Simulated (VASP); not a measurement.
Input of a VASP 6.6.1 run:

The input INCAR:

```
SYSTEM = Hf2S
PREC = Accurate
ENCUT = 520
EDIFF = 1E-7
ISMEAR = -1
SIGMA = 0.05
LREAL = .FALSE.
LASPH = .TRUE.
NELM = 100
ALGO = Normal
ISIF = 2
LWAVE = .FALSE.
LCHARG = .FALSE.
GGA = PE
NBANDS = 35
```

KPOINTS

```
regular mesh
0
G
  9 9 3
  0 0 0
```

The input POSCAR:

```
Hf2S
1.0
    3.3742737662      0.0000000000      0.0000000000
   -1.6871368831      2.9222068008      0.0000000000
    0.0000000000      0.0000000000     11.7174070300
Hf S
4 2
Direct
    0.3413330000      0.6597560000      0.1003580000
    0.6693530000      0.3429710000      0.6022070000
    0.3264080000      0.6690370000      0.3946180000
    0.6534750000      0.3397600000      0.9024220000
   -0.0164320000     -0.0038380000      0.2482260000
   -0.0065200000     -0.0174960000      0.7517880000
```

Potentials or basis: VASP PAW PBE potentials, release 64 (Hf_pv, S).

Run with:

```sh
$ cat potpaw_PBE.64/Hf_pv/POTCAR potpaw_PBE.64/S/POTCAR > POTCAR
$ mpirun -np 1 vasp_std > vasp.out
```

Problem. Estimate the largest force.

Solution. 0.655 eV/Å.

Problem. Estimate the pressure.

Solution. 1.9 GPa.

Stress tensor (GPa, compression positive):
```
1.20 0.34 0.18
0.34 1.66 0.14
0.18 0.14 2.75
```

The run has no spin-orbit coupling, so splittings on Hf are missing.

The PBE single point behind this (6 atoms in its input) took 8.4 min of wall time on one MPI rank of Intel Xeon 6975P-C (Granite Rapids). The host was shared with other jobs, which can slow a run.
